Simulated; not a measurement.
NaTiO2:

```xyz
4
Lattice="1.5066 0.8698 5.3990 -1.5066 0.8698 5.3990 0.0000 -1.7397 5.3990" Properties=species:S:1:pos:R:3 pbc="T T T"
Ti    0.0000    0.0000    8.0986
Na    0.0000    0.0000    0.0000
O     0.0000    0.0000    3.8257
O     0.0000    0.0000   12.3714
```

The cell comes from a database or a generator and needn't be the stable form of this composition.

| Property | Result |
| --- | --- |
| Program | unnamed code |
| Task | single point |
| Functional | PBEsol |
| Potentials or basis | all-electron LAPW, scalar-relativistic |
| Cutoff | 367 eV (chosen from the basis error) |
| Basis error allowed | 0.001 eV/atom |
| k mesh | 10 × 10 × 10 |
| Occupations | fermi-dirac, width 0.05 eV |
| Spin | no spin polarisation |

On this cell: pressure -3.9 GPa; largest force 0.033 eV/Å; band gap on the k mesh none (metal or under the smearing width).

The same run follows on a disturbed copy (atoms moved at random, drawn with an rms of 0.05 Å):

```
Ti Na O
1.0
     1.50659    0.86983    5.39905
    -1.50659    0.86983    5.39905
     0.00000   -1.73966    5.39905
Ti Na O
1 1 2
Direct
  0.50976 0.48211 0.51664
  0.98508 0.01551 0.00173
  0.23420 0.22898 0.25442
  0.78038 0.74909 0.76556
```

Question: What does the disturbed cell give?

Answer: The energy (extrapolated to zero smearing) moves by +5.9 meV/atom; pressure -4.6 GPa; largest force 0.469 eV/Å; band gap on the k mesh none (metal or under the smearing width).

Forces on the atoms (eV/Å):
```
Ti  -0.132  0.105 -0.412
Na   0.194 -0.068  0.191
O    0.100  0.103 -0.197
O   -0.162 -0.139  0.417
```

Stress tensor (GPa, compression positive):
```
-6.68  0.27  0.71
 0.27 -7.03  0.65
 0.71  0.65 -0.10
```

Caveats: an odd number of electrons without spin polarisation forces a metal; a magnetic or distorted state may lie lower; semilocal functionals often make such compounds metallic where correlation or magnetic order opens a gap, which also shifts bond lengths.

Time and hardware: of two timed runs behind this (PBEsol single point; inputs of 4 atoms), the shorter took 41 s of wall time and the longer 5.6 min, on 2 threads of Arm Neoverse V1. Launch command: `dft run input.yaml --threads 2 --pin off --max-ram 8192MiB --backend cpu --events-out ev --progress --plain --runs-dir out`. The hosts were shared, so the times are rough. The program was a development build.
